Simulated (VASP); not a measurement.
**Na3N: equation of state with PBE**

The system is Na3N.

```xyz
4
Lattice="4.7250 0.0000 0.0000 0.0000 4.7250 0.0000 0.0000 0.0000 4.7250" Properties=species:S:1:pos:R:3 pbc="T T T"
Na    0.0000    0.0000    2.3625
Na    0.0000    2.3625    0.0000
Na    2.3625    0.0000    0.0000
N     0.0000    0.0000    0.0000
```

```yaml
Program: VASP 6.6.1
Task: equation of state
Functional: PBE
Potentials_or_basis: VASP PAW PBE potentials, release 64 (Na_pv, N)
Cutoff: 520 eV
k_mesh: 6 × 6 × 6
Occupations: fermi-dirac, width 0.05 eV
Spin: no spin polarisation
Further_INCAR_settings: ALGO = Normal; EDIFF = 1e-07; NBANDS = 21
```

```yaml
Equilibrium_volume: 26.78 Å³/atom
Bulk_modulus: 22 GPa
Pressure_derivative_of_the_bulk_modulus: 4.2
```

Energy against volume, from the lowest point:
| volume (Å³/atom) | energy (meV/atom) |
| --- | --- |
| 24.790 | 11.39 |
| 25.317 | 5.92 |
| 25.845 | 2.32 |
| 26.372 | 0.40 |
| 26.900 | 0.00 |
| 27.427 | 0.96 |
| 27.954 | 3.15 |

All runs of the series together: 4.9 min on 1 thread of Intel(R) Xeon(R) Platinum 8488C (Sapphire Rapids), with other jobs on the host.

PBE usually gives volumes a little too large and moduli too small. Zero-point motion and thermal expansion aren't in these numbers.
